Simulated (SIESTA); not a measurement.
The system is CuO (Tenorite).

```
CELL_PARAMETERS angstrom
2.34185 -1.71130 0.00000
2.34185 1.71130 0.00000
-0.85003 0.00000 5.05787
ATOMIC_POSITIONS crystal
Cu 0.50000 0.00000 0.50000
Cu 0.00000 0.50000 0.00000
O 0.41840 0.58160 0.75000
O 0.58160 0.41840 0.25000
```

Base run:

```yaml
Program: SIESTA 5.4.2
Functional: LDA
Potentials_or_basis: PseudoDojo 0.4 standard (LDA files)
Basis: DZP (energy shift 0.003 Ry; two zetas on semicore shells)
Grid_cutoff: 800 Ry
Energy_shift: 0.003 Ry
k_mesh: 10 × 10 × 5
Occupations: fermi-dirac, width 0.05 eV
Spin: no spin polarisation
```

Its results: band gap on the k mesh none (metal or under the smearing width); pressure -8.0 GPa; largest force 0.310 eV/Å.

Task: The run is repeated on the same cell with these changes: functional from LDA to PBEsol; potentials or basis from PseudoDojo 0.4 standard (LDA files) to PseudoDojo 0.4 standard (PBEsol files). What comes out?

Result: Band gap on the k mesh none (metal or under the smearing width); pressure -1.5 GPa; largest force 0.206 eV/Å.

Caveats: short orbitals over semicore shells can move pressures by several GPa; the basis of atomic orbitals isn't converged, which shifts pressures, moduli and gaps; the run has no spin polarisation; semilocal functionals often make such compounds metallic where correlation or magnetic order opens a gap, which also shifts bond lengths.

Wall times with 4 atoms in the input: LDA band structure, 41 s on one thread of Intel Xeon 6975P-C (Granite Rapids); PBEsol band structure, 2.7 min on one thread of Intel Xeon at 2.5 GHz (Skylake/Cascade Lake). Launch command of the longer: `siesta < CuO.fdf > CuO.out 2>&1`. The times give a sense of scale, and aren't a controlled comparison. The hosts were shared with other jobs.
